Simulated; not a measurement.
A vibration from a frozen displacement in LiNbO2

Method: DFT r2SCAN, scalar-relativistic, plane waves, PAW. Settings: plane waves to 500 eV, k-mesh 12×12×4 (Γ-centred), Gaussian smearing 0.05 eV. No spin polarisation. Energies are free energies at this smearing, counted from the undisturbed cell; pressure is positive in compression.

The undisturbed cell (relaxed at this level; it needn't be the usual structure):

```
CELL_PARAMETERS angstrom
2.90335 0.00000 0.00000
-1.45168 2.51438 0.00000
0.00000 0.00000 10.43531
ATOMIC_POSITIONS crystal
Li 0.00000 0.00000 0.00000
Li 0.00000 0.00000 0.50000
Nb 0.33333 0.66667 0.75000
Nb 0.66667 0.33333 0.25000
O 0.33333 0.66667 0.12318
O 0.66667 0.33333 0.62318
O 0.33333 0.66667 0.37682
O 0.66667 0.33333 0.87682
```

Atom 1 (Li) is moved by x along the Cartesian unit vector (-0.687, -0.397, 0.609); the cell and all other atoms stay fixed. The cell's volume is 76.18 Å³; the moved atoms weigh 6.940 u together and the others 256.749 u. Some rows repeat others by symmetry and weren't run.

```csv
x (Å),ΔE (meV/cell),total force on the moved atoms along the move (eV/Å),pressure (GPa)
-0.1000,16.12,0.3287,0.0703
-0.0833,11.12,0.2706,0.0434
-0.0667,7.10,0.2146,0.0217
-0.0500,3.97,0.1597,0.0048
-0.0333,1.76,0.1057,-0.0073
-0.0167,0.44,0.0528,-0.0144
0.0000,0.00,0.0000,-0.0167
0.0167,0.44,-0.0528,-0.0144
0.0333,1.76,-0.1057,-0.0073
0.0500,3.97,-0.1597,0.0048
0.0667,7.10,-0.2146,0.0217
0.0833,11.12,-0.2706,0.0434
0.1000,16.12,-0.3287,0.0703
```

What frequency belongs to this motion?

The force constant is k = −dF/dx = 3.164 eV/Å², from the parabola through x = -0.0167, 0 and 0.0167. In every cell the moved atoms swing against the rest, so the mass is μ = m₁m₂/(m₁ + m₂) = 6.757 u, and ν̃ = 521.5 cm⁻¹ × √(|k|/μ) = 357 cm⁻¹. The pattern needn't be a normal mode: ν̃² is then a weighted mean of the squared nonzero frequencies at the zone centre of this cell, taken without macroscopic field, so it lies between the lowest and the highest of them.

How far does the harmonic law reach?

At x = -0.100 Å, kx²/2 = 15.82 meV against the computed 16.12 meV (+1.9 %): the well is still close to harmonic there.

Timing: 7 of the runs behind this (r2SCAN single point; inputs of 8 atoms) took 15 to 26 s of wall time each (median 20 s), on 2 threads of Intel Xeon 6975P-C (Granite Rapids) or Intel Xeon Platinum 8259CL (Skylake/Cascade Lake). Launch command: `dft run input.yaml --threads 2 --pin off --max-ram 5120MiB --backend cpu --events-out ev --progress --plain --runs-dir out`. The hosts were shared with other jobs. The program was a development build.
